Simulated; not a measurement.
## What a change of settings does to a run on TePb

Structure from Materials Project entry mp-20943 (possibly hypothetical), not relaxed further.

First run: DFT, LDA, all-electron LAPW, scalar-relativistic.

Command: `dft run input.yaml --threads 1 --pin off --max-ram 2048MiB --backend cpu --events-out ev --progress --plain --runs-dir out` The run took 18 s on 1 thread of Arm Neoverse V1 (shared host), peak memory 0.35 GiB.

```yaml
crystal:
  lattice:
    - [4.002287, 0.0, 0.0]
    - [0.0, 4.002287, 0.0]
    - [0.0, 0.0, 4.002287]
  atoms:
    - { symbol: Te, position: [0.5, 0.5, 0.5] }
    - { symbol: Pb, position: [0.0, 0.0, 0.0] }
kpoints:
  mp_grid: { grid: [10, 10, 10] }
  band_path:
    path:
      - [0.0, 0.0, 0.0]
      - [0.0, 0.5, 0.0]
      - [0.5, 0.5, 0.0]
      - [0.0, 0.0, 0.0]
      - [0.5, 0.5, 0.5]
      - [0.0, 0.5, 0.0]
      - [0.5, 0.5, 0.5]
      - [0.5, 0.5, 0.0]
    npoints: 5
scf:
  occupations: { method: fermi_dirac, width: 0.08 }
hamiltonian:
  xc: lda
  pseudopotentials: { kind: all_electron, lapw: { basis_error: 0.001 } }
output:
  forces: true
  stress: true
  eigenvalues: true
```

Result: converged; pressure -4.12 GPa; no gap on the k mesh; 10 SCF iterations.

No spin–orbit coupling, which matters for the heavy atoms here.

The input is then changed:

```diff
@@ -8,5 +8,5 @@
     - { symbol: Pb, position: [0.0, 0.0, 0.0] }
 kpoints:
-  mp_grid: { grid: [10, 10, 10] }
+  mp_grid: { grid: [15, 15, 15] }
   band_path:
     path:
@@ -29,3 +29,4 @@
   stress: true
   eigenvalues: true
+accuracy: low
```

(1) Predict the outcome of the changed run.

Results:

(1) It converged; energy at zero smearing +0.3 meV/atom from the first run; pressure -4.06 GPa; no gap on the k mesh; 10 SCF iterations.
